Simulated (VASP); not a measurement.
# ZnCdTe2 (R3m) in VASP: single point with PBEsol

Aim: the single point of ZnCdTe2 with PBEsol.

All numbers are computed with VASP 6.6.1; they aren't measurements. Logs are shortened: lines on timing, memory, paths and dates and some standing lists are left out, and cuts for length are marked.

### Step 1. The crystal as given

The structure is trigonal, space group R3m (No. 160). Conventional cell: a = 4.533 Å, b = 4.533 Å, c = 22.200 Å, α = 90.00°, β = 90.00°, γ = 120.00°. Around Zn (site symmetry 3m) lie 4 Te at 2.67 to 2.74 Å. Cd (site symmetry 3m) has 4 Te at 2.82 to 2.87 Å as nearest neighbours. Around Te (site symmetry 3m) lie 3 Zn at 2.74 Å and 1 Cd at 2.87 Å. Te (site symmetry 3m) is surrounded by 1 Zn at 2.67 Å and 3 Cd at 2.82 Å.

The cell comes from a database or a generator and needn't be the stable form of this composition.

### Step 2. Single point, PBEsol

The input, INCAR:

```
  PREC = Accurate
  ENCUT = 520
  EDIFF = 1E-6
  ISMEAR = 0
  SIGMA = 0.1
  LREAL = F
  LASPH = T
  NELM = 100
  ALGO = Fast
  ISIF = 2
  LWAVE = F
  LCHARG = F
  GGA = PS
  NBANDS = 26
```

The input, KPOINTS:

```
Automatic mesh
0
Gamma
  6 6 6
```

The input, POSCAR:

```
ZnCdTe2
1.0
    2.2666271030      1.3086377681      7.3999045717
   -2.2666271030      1.3086377681      7.3999045717
    0.0000000000     -2.6172755361      7.3999045717
Zn Cd Te
1 1 2
Direct
    0.5002070000      0.5002070000      0.5002070000
    0.9993940000      0.9993940000      0.9993940000
    0.8703300000      0.8703300000      0.8703300000
    0.3800690000      0.3800690000      0.3800690000
```

Potentials or basis: VASP PAW PBE potentials, release 64 (Zn, Cd, Te).

The run is started by

```console
$ cat potpaw_PBE.64/Zn/POTCAR potpaw_PBE.64/Cd/POTCAR potpaw_PBE.64/Te/POTCAR > POTCAR
$ mpirun -np 1 vasp_std > vasp.out
```

OUTCAR:

```text
PREC = Accurate
   ENCUT = 520
   EDIFF = 1E-6
   ISMEAR = 0
   LREAL = F
   LASPH = T
   NELM = 100
   ISIF = 2
   GGA = PS

 ion  position               nearest neighbor table
   1  0.500  0.500  0.500-   4 2.67   3 2.74   3 2.74   3 2.74
   2  0.999  0.999  0.999-   4 2.82   4 2.82   4 2.82   3 2.87
   3  0.870  0.870  0.870-   1 2.74   1 2.74   1 2.74   2 2.87
   4  0.380  0.380  0.380-   1 2.67   2 2.82   2 2.82   2 2.82

  LATTYP: Found a trigonal (rhomboedric) cell.
 ALAT       =     7.8491221740
 COS(alpha) =     0.8332184627

  Lattice vectors:

 A1 = (   2.2666271030,   1.3086377681,   7.3999045717)
 A2 = (  -2.2666271030,   1.3086377681,   7.3999045717)
 A3 = (   0.0000000000,  -2.6172755361,   7.3999045717)

Analysis of symmetry for initial positions (statically):
=====================================================================
 Subroutine PRICEL returns:
 Original cell was already a primitive cell.

 Routine SETGRP: Setting up the symmetry group for a
 trigonal (rhombohedral) supercell.

 Subroutine GETGRP returns: Found  6 space group operations
 (whereof  6 operations were pure point group operations)
 out of a pool of 12 trial point group operations.

The static configuration has the point symmetry C_3v.

Analysis of symmetry for dynamics (positions and initial velocities):
=====================================================================
 Subroutine PRICEL returns:
 Original cell was already a primitive cell.

 Routine SETGRP: Setting up the symmetry group for a
 trigonal (rhombohedral) supercell.

 Subroutine GETGRP returns: Found  6 space group operations
 (whereof  6 operations were pure point group operations)
 out of a pool of 12 trial point group operations.

The dynamic configuration has the point symmetry C_3v.

 Subroutine INISYM returns: Found  6 space group operations
 (whereof  6 operations are pure point group operations),
 and found     1 'primitive' translations

----------------------------------------------------------------------------------------

                                     Primitive cell

  volume of cell :     131.6973

  direct lattice vectors                    reciprocal lattice vectors
     2.266627103  1.308637768  7.399904572     0.220592086  0.127358900  0.045045626
    -2.266627103  1.308637768  7.399904572    -0.220592086  0.127358900  0.045045626
     0.000000000 -2.617275536  7.399904572     0.000000000 -0.254717800  0.045045626

  length of vectors
     7.849122174  7.849122174  7.849122174     0.258670188  0.258670188  0.258670188

  position of ions in fractional coordinates (direct lattice)
     0.500207000  0.500207000  0.500207000
     0.999394000  0.999394000  0.999394000
     0.870330000  0.870330000  0.870330000
     0.380069000  0.380069000  0.380069000

  ion indices of the primitive-cell ions
   primitive index   ion index
                 1           1
                 2           2
                 3           3
                 4           4

----------------------------------------------------------------------------------------

 KPOINTS: Automatic mesh

Automatic generation of k-mesh.
 Grid dimensions read from file:
 generate k-points for:    6    6    6

 Generating k-lattice:

  Cartesian coordinates                     Fractional coordinates (reciprocal lattice)
     0.036765348  0.021226483  0.007507604     0.166666667  0.000000000  0.000000000
    -0.036765348  0.021226483  0.007507604     0.000000000  0.166666667  0.000000000
     0.000000000 -0.042452967  0.007507604    -0.000000000 -0.000000000  0.166666667

  Length of vectors
     0.043111698  0.043111698  0.043111698

  Shift w.r.t. Gamma in fractional coordinates (k-lattice)
     0.000000000  0.000000000  0.000000000

 Subroutine IBZKPT returns following result:
 ===========================================

 Found     32 irreducible k-points:

 Following reciprocal coordinates:
            Coordinates               Weight
  0.000000  0.000000  0.000000      1.000000
  0.166667 -0.000000  0.000000      6.000000
  0.333333 -0.000000  0.000000      6.000000
  0.500000  0.000000  0.000000      3.000000
  0.166667  0.166667  0.000000      6.000000
  0.333333  0.166667  0.000000     12.000000
[... 16 lines left out ...]
  0.500000  0.500000  0.166667      6.000000
 -0.333333  0.500000  0.166667     12.000000
 [... further k-points ...]
   k-points           NKPTS =     32   k-points in BZ     NKDIM =     32   number of bands    NBANDS=     26
   number of dos      NEDOS =    301   number of ions     NIONS =      4
   total plane-waves  NPLWV = 216000
   dimension x,y,z NGX =    60 NGY =   60 NGZ =   60
   dimension x,y,z NGXF=   120 NGYF=  120 NGZF=  120
   ions per type =               1   1   2
   NGX,Y,Z   is equivalent  to a cutoff of  12.71, 12.71, 12.71 a.u.
   NGXF,Y,Z  is equivalent  to a cutoff of  25.42, 25.42, 25.42 a.u.
 SYSTEM =  unknown system
   PREC   = accura    normal or accurate (medium, high low for compatibility)
   ISTART =      0    job   : 0-new  1-cont  2-samecut
   ICHARG =      2    charge: 1-file 2-atom 10-const
   ISPIN  =      1    spin polarized calculation?
   LNONCOLLINEAR =      F non collinear calculations
   LSORBIT =      F    spin-orbit coupling
   LASPH  =      T    aspherical Exc in radial PAW
   ENCUT  =  520.0 eV  38.22 Ry    6.18 a.u.  14.59 14.59 14.59*2*pi/ulx,y,z
   NELM   =    100;   NELMIN=  2; NELMDL= -5     # of ELM steps
   EDIFF  = 0.1E-05   stopping-criterion for ELM
   LREAL  =      F    real-space projection
   EDIFFG = 0.1E-04   stopping-criterion for IOM
   NSW    =      0    number of steps for IOM
   IBRION =     -1    ionic relax: 0-MD 1-quasi-New 2-CG
   NFREE  =      0    steps in history (QN), initial steepest desc. (CG)
   ISIF   =      2    stress and relaxation
   ISYM   =      2    0-nonsym 1-usesym 2-fastsym
   POTIM  = 0.5000    time-step for ionic-motion
   TEBEG  =    0.0;   TEEND  =   0.0 temperature during run
   PSTRESS=    0.0 pullay stress
   NELECT =      36.0000    total number of electrons
   NUPDOWN=      -1.0000    fix difference up-down
   EMIN   =  10.00;   EMAX   =-10.00  energy-range for DOS
   EFERMI =   0.00;   METHOD = LEGACY
   ISMEAR =     0;   SIGMA  =   0.10  broadening in eV -4-tet -1-fermi 0-gaus
   EFERMI_NEDOS =   21; number of points for ismear=-14 and -15
   IALGO  =     68    algorithm
   IMIX   =      4    mixing-type and parameters
     AMIX     =   0.40;   BMIX     =  1.00
     AMIX_MAG =   1.60;   BMIX_MAG =  1.00
  volume/ion in A,a.u.               =      32.92       222.18
  Fermi-wavevector in a.u.,A,eV,Ry     =   1.062470  2.007777 15.358836  1.128843
  Thomas-Fermi vector in A             =   2.197922
   LORBIT       =      0    0 simple, 1 ext, 2 COOP (PROOUT), +10 PAW based schemes
   GGA     = PS    functional components
   LHFCALC =     F    Hartree Fock is set to
   AEXX    =    0.0000 exact exchange contribution
   IVDW    =     0    specifies the selected vdW correction
   LEPSILON=     F    determine dielectric tensor
   LRPA    =     F    only Hartree local field effects (RPA)
 non-spin polarized calculation
 RMM-DIIS sequential band-by-band and
 Gauss-broadening in eV      SIGMA  =   0.10
  energy-cutoff  :      520.00
  volume of cell :      131.70
 maximum number of plane-waves:      3579
 NGX is ok and might be reduce to    60
   NGX = 29   NGY = 29   NGZ = 29

 number of electron      36.0000003 magnetization

 Free energy of the ion-electron system (eV)
  ---------------------------------------------------
  ext. energy  EPLUGINS =         0.00000000
  ---------------------------------------------------
  free energy    TOTEN  =       -11.26738773 eV

  energy without entropy =      -11.26738738  energy(sigma->0) =      -11.26738755

 E-fermi :   2.4425     XC(G=0):  -8.7136

 val. band max:        2.1595253496   @ k =   0.0000   0.0000   0.0000
 cond. band min:       2.7130498370   @ k =   0.0000   0.0000   0.0000
 fundamental gap:      0.5535244874
 Fermi energy:         2.4425448144

 k-point     1 :       0.0000    0.0000    0.0000
  band No.  band energies     occupation
      1      -9.0685      2.00000
      2      -8.4832      2.00000
      3      -5.9773      2.00000
      4      -5.9773      2.00000
      5      -5.7684      2.00000
      6      -5.7663      2.00000
[... 18 lines left out ...]
     25       7.2767      0.00000
     26       9.1924      0.00000

 k-point     2 :       0.1667   -0.0000    0.0000
  band No.  band energies     occupation
      1      -8.9501      2.00000
      2      -8.4366      2.00000
      3      -5.9567      2.00000
      4      -5.9354      2.00000
      5      -5.7875      2.00000
      6      -5.7645      2.00000
[... 18 lines left out ...]
     25       7.8801      0.00000
     26       9.2340      0.00000

 k-point     3 :       0.3333   -0.0000    0.0000
  band No.  band energies     occupation
      1      -8.6762      2.00000
      2      -8.3616      2.00000
      3      -5.9206      2.00000
      4      -5.8619      2.00000
      5      -5.7833      2.00000
      6      -5.7538      2.00000
[... 18 lines left out ...]
     25       8.9654      0.00000
     26       9.0999      0.00000

 k-point     4 :       0.5000    0.0000    0.0000
  band No.  band energies     occupation
      1      -8.4918      2.00000
      2      -8.3601      2.00000
      3      -5.9064      2.00000
      4      -5.8522      2.00000
      5      -5.7603      2.00000
      6      -5.7437      2.00000
[... 18 lines left out ...]
     25       8.7168      0.00000
     26       8.9278      0.00000

 k-point     5 :       0.1667    0.1667    0.0000
  band No.  band energies     occupation
      1      -8.9420      2.00000
      2      -8.4454      2.00000
      3      -5.9567      2.00000
      4      -5.9335      2.00000
      5      -5.7913      2.00000
      6      -5.7644      2.00000
[... 18 lines left out ...]
     25       8.0104      0.00000
     26       8.7473      0.00000

 k-point     6 :       0.3333    0.1667    0.0000
  band No.  band energies     occupation
      1      -8.7425      2.00000
      2      -8.3854      2.00000
      3      -5.9335      2.00000
      4      -5.8617      2.00000
      5      -5.8005      2.00000
      6      -5.7585      2.00000
[... 427 lines left out ...]
 k-point    21 :      -0.3333    0.3333    0.1667
  band No.  band energies     occupation
      1      -8.4938      2.00000
      2      -8.3576      2.00000
      3      -5.9156      2.00000
      4      -5.8289      2.00000
      5      -5.7777      2.00000
      6      -5.7535      2.00000
[... 18 lines left out ...]
     25       8.9990      0.00000
     26       9.7593      0.00000

 k-point    22 :      -0.1667    0.3333    0.1667
  band No.  band energies     occupation
      1      -8.5385      2.00000
      2      -8.3124      2.00000
      3      -5.9147      2.00000
      4      -5.8232      2.00000
      5      -5.7817      2.00000
      6      -5.7511      2.00000
[... 18 lines left out ...]
     25       8.8166      0.00000
     26       9.1040      0.00000

 k-point    23 :       0.5000    0.5000    0.1667
  band No.  band energies     occupation
      1      -8.6259      2.00000
      2      -8.4097      2.00000
      3      -5.9205      2.00000
      4      -5.8502      2.00000
      5      -5.7978      2.00000
      6      -5.7536      2.00000
[... 18 lines left out ...]
     25       9.3336      0.00000
     26       9.8224      0.00000

 k-point    24 :      -0.3333    0.5000    0.1667
  band No.  band energies     occupation
      1      -8.5062      2.00000
      2      -8.3432      2.00000
      3      -5.9156      2.00000
      4      -5.8241      2.00000
      5      -5.7817      2.00000
      6      -5.7535      2.00000
[... 18 lines left out ...]
     25       9.2024      0.00000
     26       9.7966      0.00000

 [... further k-points ...]

------------------------ aborting loop because EDIFF is reached ----------------------------------------

  FORCE on cell =-STRESS in cart. coord.  units (eV):
  Direction    XX          YY          ZZ          XY          YZ          ZX
  --------------------------------------------------------------------------------------
  -------------------------------------------------------------------------------------
  Total       -1.8663808     -1.8663808     -1.7797179      0.0000000     -0.0000000     -0.0000000
  in kB      -22.7056502    -22.7056502    -21.6513432      0.0000000     -0.0000000     -0.0000000
  external PRESSURE =     -22.3542145 kB  Pullay stress =       0.0000000 kB

 VOLUME and BASIS-vectors are now :
 -----------------------------------------------------------------------------
  energy-cutoff  :      520.00
  volume of cell :      131.70
      direct lattice vectors                 reciprocal lattice vectors
     2.266627103  1.308637768  7.399904572     0.220592086  0.127358900  0.045045626
    -2.266627103  1.308637768  7.399904572    -0.220592086  0.127358900  0.045045626
     0.000000000 -2.617275536  7.399904572     0.000000000 -0.254717800  0.045045626

 POSITION                                       TOTAL-FORCE (eV/Angst)
 -----------------------------------------------------------------------------------
      0.00000      0.00000     11.10445         0.000000      0.000000      0.017697
      0.00000      0.00000     22.18626         0.000000     -0.000000     -0.048297
      0.00000      0.00000     19.32108         0.000000      0.000000      0.036729
      0.00000      0.00000      8.43742         0.000000     -0.000000     -0.006129
 -----------------------------------------------------------------------------------
    total drift:                                0.000000      0.000000      0.000163

  FREE ENERGIE OF THE ION-ELECTRON SYSTEM (eV)
  ---------------------------------------------------
  free  energy   TOTEN  =       -11.2673877316 eV

  energy  without entropy=      -11.2673873762  energy(sigma->0) =      -11.26738755
```

Wall time 4.5 min (1 thread of Intel Xeon Platinum 8488C (Sapphire Rapids), shared host); peak memory 0.52 GiB.

Results:

| Quantity | Value |
| --- | --- |
| Free energy | -11.2674 eV |
| Pressure | -2.2 GPa |
| Largest force | 0.048 eV/Å |
| Band gap on the k mesh | 0.55 eV, direct |

Forces in eV/Å, atoms in the order of the input:
```
Zn   0.000  0.000  0.018
Cd   0.000  0.000 -0.048
Te   0.000  0.000  0.037
Te   0.000  0.000 -0.006
```

Caveat: the PAW data sets were made with another functional, which shifts forces and pressure a little; spin-orbit coupling is left out, which moves the levels of the heavy elements.
